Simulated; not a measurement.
Runs of the program on BiSe. The structure is cubic, space group Fm-3m (No. 225). The conventional cell has a = 5.990 Å, b = 5.990 Å, c = 5.990 Å, α = 90.00°, β = 90.00°, γ = 90.00°. Bi (site symmetry m-3m) is surrounded by 6 Se at 3.00 Å. Se (site symmetry m-3m) has 6 Bi at 3.00 Å as nearest neighbours. Measurements of this composition are mostly on another form, of space group No. 164.

```tsv
task	level	cutoff (eV)	pressure (GPa)	V0 of scaled cells (Å³/atom)	B0 (GPa)
band structure	LDA	198	1.1	-	-
equation of state	LDA	-	-	27.28	(a)
equation of state	PBEsol	-	-	27.91	63
band structure	PBEsol	198	(b)	-	-
band structure	PBE	198	5.9	-	-
```

Alike in all rows: potentials or basis all-electron LAPW, scalar-relativistic; no spin polarisation; cell as given; k mesh 8 × 8 × 8; smearing fermi-dirac 0.05 eV; basis error allowed 0.001 eV/atom.

**Question.** Fill in the values left out.

**Answer.** (a) 67; (b) 2.6.

Time and hardware: 5 timed runs behind this (inputs of 2 atoms) took 8.2 to 41 s of wall time each (median 9.1 s), on one thread of Intel Xeon Platinum 8488C (Sapphire Rapids). The hosts were shared, so the times are rough. The program was a development build.
